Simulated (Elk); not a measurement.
# NaCl in Elk: the effect of functional

The system is NaCl.

```
Cl Na
1.0
     0.00000    2.79406    2.79406
     2.79406    0.00000    2.79406
     2.79406    2.79406    0.00000
Cl Na
1 1
Direct
  0.50000 0.50000 0.50000
  0.00000 0.00000 0.00000
```

The cell is a database's computed one.

Alike in all runs:

```yaml
Program: Elk 11.2.3 (patched build)
Task: band structure
Potentials_or_basis: APW+lo
rgkmax: 8
k_mesh: 8 × 8 × 8
Occupations: fermi-dirac, width 0.05 eV
Spin: no spin polarisation
```

```csv
functional,gap on the mesh (eV)
PBEsol,5.05
LDA,?
TB-mBJ,8.40
```

Question: What does the run with functional LDA give?

Answer: gap on the mesh 4.81 eV.

Caveats: this is a model potential without an energy functional, so only levels have meaning (some runs).

Cost: 3 timed runs behind this (inputs of 2 atoms) took 6.3 to 23 s of wall time each, on 4 threads of Intel Xeon Platinum 8488C (Sapphire Rapids). The hosts were shared with other jobs.
